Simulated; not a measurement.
LiPb: strain energy, fitted

LiPb, Pm-3m, a = 3.545 Å. The structure is a COD entry; whether it is the stable form wasn't checked. The program: r2SCAN, PAW, 500 eV, Γ-centred 14×14×14 mesh on 2 atoms, Gaussian smearing 0.10 eV; no spin polarisation. Series: strain along c alone, the other axes held, atoms fixed by symmetry; x is the strain in per cent. y is the free energy over the unstrained cell, V0 = 22.275 Å³/atom.

| x (%) | y (meV/atom) |
| --- | --- |
| -4.5 | ? |
| -3.0 | 3.20 |
| -1.5 | 0.60 |
| 0.0 | 0.00 |
| 1.5 | 1.01 |
| 3.0 | 3.67 |
| 4.5 | 7.87 |

**Question.** Fit y = c2 x² + c3 x³ to the other rows, turn c2 into a modulus, and predict the missing energy.

**Answer.** Least squares on the rows shown. y = 0.3711 x² + 0.004737 x³. In eV per unit strain² c2 is 3.711; this is C33 with relaxed ions (E = ½ C33 V0 ε²): 2 × 3.711 × 160.2 / (22.275) = 53 GPa. The unstrained cell keeps some stress along the strain, worth a slope of 0.16 meV/atom per %, which the form leaves out. With a term in x⁴ added, the coefficient of x² becomes 0.4007, 8 % more, which shows how far this figure hangs on the form. At x = -4.5 the fit asked for gives 7.08 meV/atom. The run gave 8.17 meV/atom, so the fit is 1.09 meV/atom too low, 13 % of the span of the series, against an rms of 0.15 meV/atom on the fitted rows. The row lies outside the fitted range. With a term in x⁴ added, a fit to the same known rows predicts 6.27 meV/atom, further off still.

Spin–orbit coupling is left out, which can shift energies with elements as heavy as these.

Cost: 7 runs of about 1.1 core-minutes in all, on Intel Xeon 6975P-C (Granite Rapids) (shared hosts).